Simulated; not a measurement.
Level of theory: DFT PBE, scalar-relativistic, plane waves, PAW. Settings: cutoff 420 eV, Γ-centred meshes spaced at most about 0.3 Å⁻¹, and about 0.25 Å⁻¹ or finer for metals (2π included), Gaussian smearing. No spin polarisation in the final relaxations.

These are static total energies at zero pressure.

Two forms of InGaTe₂ were relaxed alike.

A.

```
In Ga Te
1.0
    -4.28111    4.28111    3.41331
     4.28111   -4.28111    3.41331
     4.28111    4.28111   -3.41331
In Ga Te
2 2 4
Cartesian
  0.0000 0.0000 5.1200
  0.0000 0.0000 1.7067
  4.2811 0.0000 1.7067
  0.0000 4.2811 1.7067
  5.7453 1.4642 0.0000
  2.8170 1.4642 3.4133
  1.4642 2.8170 0.0000
  -1.4642 2.8170 3.4133
```

B.

```
In Ga Te
1.0
     3.10299    0.00000    0.00000
     0.00000    3.10299    0.00000
     0.00000    0.00000   12.60717
In Ga Te
1 1 2
Direct
  0.00000 0.00000 0.50000
  0.00000 0.00000 0.00000
  0.00000 0.00000 0.24394
  0.00000 0.00000 0.75606
```

Question: Which is lower in energy, and by how much?

Answer: A is lower, by 0.36 eV/atom. A has space group I4/mcm (No. 140), 31.3 Å³/atom and no gap on its mesh; B has space group P4/mmm (No. 123), 30.3 Å³/atom and no gap. Counting Te atoms around Ga and In (those within 1.25 times the shortest such distance or 1.15 times the sum of covalent radii, 1.27 where that leaves under three; the shortest distance is added where it exceeds 1.18 times the sum of covalent radii), A has In 8 from 3.6 Å, Ga 4 and B has In 2, Ga 2 from 3.1 Å. The lower one is the more open, so pressure narrows the difference. In A, around In lie 2 In at 3.41 Å, 8 Te at 3.60 Å and 4 Ga at 4.28 Å; Ga is surrounded by 4 Te at 2.68 Å, 2 Ga at 3.41 Å and 4 In at 4.28 Å; around Te lie 2 Ga at 2.68 Å and 4 In at 3.60 Å. In B, around In lie 4 In at 3.10 Å and 2 Te at 3.23 Å; around Ga lie 2 Te at 3.08 Å and 4 Ga at 3.10 Å; Te has 1 Ga at 3.08 Å, 4 Te at 3.10 Å and 1 In at 3.23 Å. Origin: A is a Materials Project cell, relaxed; B was invented.

Spin–orbit coupling, which can matter for Te, is left out. The zero gap of I4/mcm may come from the functional, which often closes small gaps, or the cell may be a true semimetal. Cells relaxed within their symmetry can be saddle points.

Of two of the runs behind this (PBE cell relaxation; inputs of 4 to 8 atoms), the shorter needed 85 s of wall time and the longer 1.7 min, on one thread of Intel Xeon 6975P-C (Granite Rapids). Launch command: `dft run input.yaml --threads 1 --pin off --max-ram 2560MiB --backend cpu --events-out ev --progress --plain --runs-dir out`. The hosts were shared, so the times are rough. The program was a development build.
